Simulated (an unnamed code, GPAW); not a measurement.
# AgI with PBE in single-zeta orbitals from a Python script

These are simulated results from GPAW 26.7.0, not measurements. The cell began as a database structure and was relaxed with r2SCAN+rVV10 in plane waves (unnamed code). All runs are without spin polarisation.

It is tetragonal, P4/nmm (No. 129); conventional cell a = 4.395 Å, c = 6.431 Å, 31.06 Å³ an atom. Ag is surrounded by 4 I at 2.89 Å; I is surrounded by 4 Ag at 2.89 Å.

The basis is minimal: single zeta, one radial function for each shell that the log's basis lists. It describes the filled bands fairly and the empty ones poorly.

Input script:

```python
import json
from ase import Atoms
from gpaw import GPAW, PW, FermiDirac

atoms = Atoms(['Ag', 'Ag', 'I', 'I'],
              cell=[[4.395328, 0.0, 0.0], [0.0, 4.395328, 0.0], [0.0, 0.0, 6.431393]],
              scaled_positions=[[-0.0, 0.0, -0.0], [0.5, 0.5, -0.0], [0.0, 0.5, 0.70862], [0.5, 0.0, 0.29138]],
              pbc=True)
calc = GPAW(mode='lcao', basis='sz(dzp)', h=0.2, xc='PBE', kpts={'size': (4, 4, 4), 'gamma': True},
            occupations=FermiDirac(0.02), maxiter=100, legacy_gpaw=True, txt='gpaw.txt')
atoms.calc = calc
res = {'energy': atoms.get_potential_energy(force_consistent=True)}
res['electrons'] = calc.get_number_of_electrons()
res['k'] = calc.get_ibz_k_points().tolist()
res['levels'] = [calc.get_eigenvalues(kpt=i).tolist() for i in range(len(res['k']))]
points = [[0.0, 0.0, 0.0], [0.0, 0.5, 0.0], [0.5, 0.5, 0.0], [0.0, 0.0, 0.5], [0.0, 0.5, 0.5], [0.5, 0.5, 0.5]]
bands = calc.fixed_density(kpts=points, symmetry='off', txt='bands.txt')
res['points'] = [bands.get_eigenvalues(kpt=i).tolist() for i in range(len(points))]
json.dump(res, open('results.json', 'w'))
print('free energy (eV):', round(res['energy'], 5))
```

Command: `python run.py`.

The log gpaw.txt, trimmed of paths, versions and times, then the last line on the terminal. An iter line gives the energy in eV and the logarithms of the changes of orbitals (plane waves alone) and density (c: converged):

```
___ ___ ___ _ _ _
 |   |   |_  | | | |

 | | | | | . | | | |

 |__ |  _|___|_____|  26.7.0
 |___|_|

Input parameters:
  basis: sz(dzp)
  h: 0.2
  kpts: {gamma: True,
         size: (4, 4, 4)}
  maxiter: 100
  mode: lcao
  occupations: {fixmagmom: False,
                name: fermi-dirac,
                width: 0.02}
  xc: PBE

System changes: positions, numbers, cell, pbc, initial_charges, initial_magmoms

Initialize ...

species:
  Ag:
    name:    Silver
    Z:       47.0
    valence: 17
    core:    30
    charge:  0.0  # [|e|]
    compensation charges:
      type: gauss
      rc: 0.40  # [Å]
      lmax: 2
    cutoffs:
      filter: 2.35  # [Å]
      core: 2.19  # [Å]
    projectors
    | kind |    occ | energy [eV] | rcut [Å] |

    |------|--------|-------------|----------|

    |   5s |  1.000 |      -4.401 |    1.286 |

    |   4p |  6.000 |     -58.577 |    1.328 |

    |   5p |  0.000 |      -0.738 |    1.328 |

    |   4d | 10.000 |      -7.446 |    1.180 |

    |    s |        |      22.811 |    1.286 |

    |    d |        |      19.766 |    1.180 |

    LCAO basis set for Ag:
      Name: sz(dzp)
      Number of radial functions: 4
      Number of spherical harmonics: 12
        l=0, rc=9.2812 Bohr: 5s-sz confined orbital
        l=1, rc=3.3750 Bohr: 4p-sz confined orbital
        l=1, rc=14.2344 Bohr: 5p-sz confined orbital
        l=2, rc=5.4531 Bohr: 4d-sz confined orbital
      Number of RI-basis functions 0

  I:
    name:    Iodine
    Z:       53.0
    valence: 7
    core:    46
    charge:  0.0  # [|e|]
    compensation charges:
      type: gauss
      rc: 0.37  # [Å]
      lmax: 2
    cutoffs:
      filter: 2.06  # [Å]
      core: 2.90  # [Å]
    projectors
    | kind |    occ | energy [eV] | rcut [Å] |

    |------|--------|-------------|----------|

    |   5s |  2.000 |     -17.382 |    1.164 |

    |   5p |  5.000 |      -7.088 |    1.164 |

    |    s |        |       9.829 |    1.164 |

    |    p |        |      20.123 |    1.164 |

    |    d |        |       0.000 |    1.164 |

    LCAO basis set for I:
      Name: sz(dzp)
      Number of radial functions: 2
      Number of spherical harmonics: 4
        l=0, rc=5.8750 Bohr: 5s-sz confined orbital
        l=1, rc=7.5156 Bohr: 5p-sz confined orbital
      Number of RI-basis functions 0

Reference energy: -676277.244040  # eV

Spin-paired calculation

Convergence criteria:
 Maximum [total energy] change in last 3 cyles: 0.0005 eV / valence electron
 Maximum integral of absolute [dens]ity change: 0.0001 electrons / valence electron
 Maximum integral of absolute [eigenst]ate change: 4e-08 eV^2 / valence electron
 Maximum number of scf [iter]ations: 100
 (Square brackets indicate name in SCF output, whereas a 'c' in
 the SCF output indicates the quantity has converged.)

Symmetries present (total): 8

  ( 1  0  0)  ( 1  0  0)  ( 0  1  0)  ( 0  1  0)  ( 0 -1  0)  ( 0 -1  0)
  ( 0  1  0)  ( 0 -1  0)  ( 1  0  0)  (-1  0  0)  ( 1  0  0)  (-1  0  0)
  ( 0  0  1)  ( 0  0  1)  ( 0  0 -1)  ( 0  0 -1)  ( 0  0 -1)  ( 0  0 -1)

  (-1  0  0)  (-1  0  0)
  ( 0  1  0)  ( 0 -1  0)
  ( 0  0  1)  ( 0  0  1)

64 k-points: 4 x 4 x 4 Monkhorst-Pack grid + [1/8,1/8,1/8]
18 k-points in the irreducible part of the Brillouin zone
       k-points in crystal coordinates                weights
   0:     0.00000000    0.00000000    0.00000000          1/64
   1:     0.00000000    0.00000000    0.25000000          2/64
   2:     0.00000000    0.00000000    0.50000000          1/64
   3:     0.25000000    0.00000000    0.00000000          4/64
   4:     0.25000000    0.00000000    0.25000000          8/64
   5:     0.25000000    0.00000000    0.50000000          4/64
   6:     0.25000000    0.25000000    0.00000000          4/64
   7:     0.25000000    0.25000000    0.25000000          8/64
   8:     0.25000000    0.25000000    0.50000000          4/64
   9:     0.50000000    0.00000000    0.00000000          2/64
          ...
  17:     0.50000000    0.50000000    0.50000000          1/64

Wave functions: LCAO
  Diagonalizer: Serial LAPACK
  Atomic Correction: dense with blas
  Data-type: complex

Occupation numbers: Fermi-Dirac:
  width: 0.0200  # eV

Eigensolver
   LCAO using direct dense diagonalizer

Densities:
  Coarse grid: 20*20*32 grid
  Fine grid: 40*40*64 grid
  Total Charge: 0.000000

Density mixing:
  Method: separate
  Backend: msr1
  Linear mixing parameter: 0.05
  old densities: 10
  Width of damping distribution: 1.1
  Damping of long wavelength oscillations: 20

Hamiltonian:
  XC and Coulomb potentials evaluated on a 40*40*64 grid
  Using the PBE Exchange-Correlation functional
  Interpolation: tri-quintic (5. degree polynomial)
  Poisson solver: FastPoissonSolver using
    Stencil: 6*3+1=19 point O(h^6) finite-difference Laplacian
    FFT axes: [np.int64(0), np.int64(1), np.int64(2)]
    FST axes: []

XC parameters: PBE with 2 nearest neighbor stencil

Total number of cores used: 1

Number of atoms: 4
Number of atomic orbitals: 32
Number of bands in calculation: 32
Number of valence electrons: 48
Bands to converge: occupied

... initialized

Initializing position-dependent things.

Density initialized from atomic densities
    .----------.
   /|          |

  / |          |

 *  |          |

 | I|          |

 |  |          |

 |  |          |

 |  |          |

 |  .----------.
 | /   IAg    /
 |/          /
 Ag---------*
Positions:
   0 Ag     0.000000    0.000000    0.000000    ( 0.0000,  0.0000,  0.0000)
   1 Ag     2.197664    2.197664    0.000000    ( 0.0000,  0.0000,  0.0000)
   2 I      0.000000    2.197664    4.557414    ( 0.0000,  0.0000,  0.0000)
   3 I      2.197664    0.000000    1.873979    ( 0.0000,  0.0000,  0.0000)

Unit cell:
           periodic     x           y           z      points  spacing
  1. axis:    yes    4.395328    0.000000    0.000000    20     0.2198
  2. axis:    yes    0.000000    4.395328    0.000000    20     0.2198
  3. axis:    yes    0.000000    0.000000    6.431393    32     0.2010

  Lengths:   4.395328   4.395328   6.431393
  Angles:   90.000000  90.000000  90.000000

Effective grid spacing dv^(1/3) = 0.2133

iter:   1    -7.039739        c
iter:   2    -6.983594        c -1.55
iter:   3    -6.689399        c -1.59
iter:   4    -6.679995        c -2.32
iter:   5    -6.679158c       c -2.82
iter:   6    -6.679082c       c -3.41
iter:   7    -6.679082c       c -4.66c

Converged after 7 iterations.

Energy contributions relative to reference atoms: (reference = -676277.244040)

Kinetic:        +34.398781
Potential:      -28.237796
External:        +0.000000
XC:             -12.795442
Entropy (-ST):   -0.000000
Local:           -0.044625
SIC:             +0.000000
--------------------------
Free energy:     -6.679082
Extrapolated:    -6.679082

Showing only first 2 kpts
 Kpt  Band  Eigenvalues  Occupancy
  0    22      3.96048    2.00000
  0    23      3.96048    2.00000
  0    24      5.29976    0.00000
  0    25      8.80861    0.00000

  1    22      3.73222    2.00000
  1    23      3.73222    2.00000
  1    24      5.91316    0.00000
  1    25      8.86841    0.00000

Fermi level: 4.91620

Gap: 1.339 eV
Transition (v -> c):
  (s=0, k=0, n=23, [0.00, 0.00, 0.00]) -> (s=0, k=0, n=24, [0.00, 0.00, 0.00])
No difference between direct/indirect transitions

free energy (eV): -6.67908
```

The gap in the log is over the mesh alone; results.json adds the listed points. PBE in single-zeta orbitals gives a gap of 1.34 eV. On the same cell, plane-wave PBE (unnamed code, 6×6×4 k points and the special points) gives a gap of 1.34 eV and r2SCAN a gap of 1.79 eV; on shared hosts these took about 10 and 26 core-seconds on the 4-atom cell. Spin-orbit coupling, left out in all these runs, can cut or reorder the gap by tenths of an eV, up to about 1 eV with Pb or Bi.

Spin-orbit coupling is left out, which matters wherever the heavy atoms make up the band edges.
